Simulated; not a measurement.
**A point defect in CaS**

Method: DFT PBE, scalar-relativistic, plane waves, PAW. (420 eV cutoff, 2×2×2 k-mesh, shifted by half a step, Gaussian smearing of 0.01 eV, collinear spin)

Host crystal, relaxed:

```xyz
2
Lattice="0.0000 2.8559 2.8559 2.8559 0.0000 2.8559 2.8559 2.8559 0.0000" Properties=species:S:1:pos:R:3 pbc="T T T"
Ca    0.0000    0.0000    0.0000
S     2.8559    2.8559    2.8559
```

Supercell of 32 atoms, rows in host cell vectors: 1 1 1; 1 1 -3; -3 1 1. Atoms relax at the host's cell, keeping the symmetry that the supercell leaves at the site. The cell is small, so energies carry finite-size errors of tenths of an eV. The host's Kohn–Sham gap is 2.38 eV. Atoms are taken from and returned to the elements' standard states. Charged cells are corrected for image charges with the computed static dielectric tensor (mean 12.2) and aligned with the host's potential at far atoms (alignment terms reach 0.17 eV; the program doubts the alignment in some charges, where it is up to 0.17 eV). No band-filling term is added, and the Fermi level counts from the host's valence band top.

The defect is a foreign atom on a Ca site at (0.000, 0.000, 0.000) of the host cell.

| charge | E_f at the valence band top (eV) | over the neutral state (eV) | moment (μB) | largest move (Å) | atoms near the site |
| --- | --- | --- | --- | --- | --- |
| +1 | 3.45 | -0.34 | 4.00 | 0.22 | 6 S at 2.63 Å |
| 0 | 3.79 | 0.00 | 5.00 | 0.10 | 6 S at 2.76 Å |
| -1 | 6.45 | 2.66 | 4.50 | 0.08 | 6 S at 2.77 Å |

Among the charges computed the stable one is +1 at the valence band top, changing to 0 at 0.34 eV. In charge -1 the extra carrier would gain by moving to a band edge of the host, so it isn't bound in the gap. In charge +1, -1 the cell has partly filled bands: a level of the defect may be part filled, the carrier may sit in the host's bands, or levels may cross between the k points, so transitions that involve it are doubtful. Fractional moments come from partly filled bands of the small cell.

(1) Which element is it? Judge by the nearest distance in charge 0 and covalent radii.
A. Mn
B. P
C. Cs
D. Co
E. Ga

Answers

(1) A. The nearest neighbour is S at 2.76 Å, and the summed covalent radii with S are 2.31 Å for Co, 3.49 Å for Cs, 2.27 Å for Ga, 2.44 Å for Mn, 2.12 Å for P, so Mn fits best. Bonds can miss such sums by a tenth of an ångström or more.

Cost: 7 of the runs behind this took 1.7 to 96 s of wall time each (median 19 s), on 1 to 10 threads of AMD EPYC 9R45 (Zen 5) or Intel Xeon Platinum 8259CL (Skylake/Cascade Lake), where recorded. Of these: PBE single point, 1.7 s on 4 threads; PBE relaxation (3 runs), 17 to 20 s each on 4 threads. Launch command of the longest: `dft run input.yaml --threads 10 --pin off --max-ram 40960MiB --backend cpu --events-out ev --progress --plain --runs-dir out`. Each time covers all that its run computed. Some machines were shared with other jobs. The program was a development build.
